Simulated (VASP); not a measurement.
Wanted: the native input for a VASP 6.6.1 run.

```
Task                   : relaxation of cell and atoms
Functional             : PBE
Potentials or basis    : VASP PAW PBE potentials, release 64 (Al, Ru_pv)
Cutoff                 : 520 eV
k mesh                 : 15 × 15 × 15
Occupations            : gaussian, width 0.1 eV
Spin                   : no spin polarisation
Further INCAR settings : ALGO = Normal; EDIFF = 1e-07; IBRION = 2; POTIM = 0.3; EDIFFG = -0.005; NSW = 60; ISIF = 3
```

The structure of AlRu lies in POSCAR:

```
AlRu                                    
1.0
    3.0034708627     -0.0000000000      0.0000000000
   -0.0000000000      3.0034708627     -0.0000000000
   -0.0000000000     -0.0000000000      3.0034708627
  Al              Ru            
     1     1
Direct
     0.0000000000000000    0.0000000000000000    0.0000000000000000
     0.5000000000000000    0.5000000000000000    0.5000000000000000
```

The input as run:

INCAR

```
PREC = Accurate
ENCUT = 520
EDIFF = 1E-7
ISMEAR = 0
SIGMA = 0.1
LREAL = F
LASPH = T
NELM = 120
ALGO = Normal
ISIF = 3
LWAVE = F
LCHARG = F
GGA = PE
IBRION = 2
NSW = 60
EDIFFG = -0.005
POTIM = 0.3
```

KPOINTS

```
regular mesh
0
Gamma
  15 15 15
```

Potentials or basis: VASP PAW PBE potentials, release 64 (Al, Ru_pv).

Command:

```console
$ cat potpaw_PBE.64/Al/POTCAR potpaw_PBE.64/Ru_pv/POTCAR > POTCAR
$ mpirun -np 1 vasp_std > vasp.out
```

It gave:

```
Pressure after relaxing : 0.0 GPa
Band gap on the k mesh  : none (metal or under the smearing width)
```

Caveat: the relaxation stopped at its first step, so nothing moved.

Run time: 15 s on 1 thread of Intel(R) Xeon(R) Platinum 8488C (Sapphire Rapids), with other jobs on the host, peak memory 0.16 GiB.
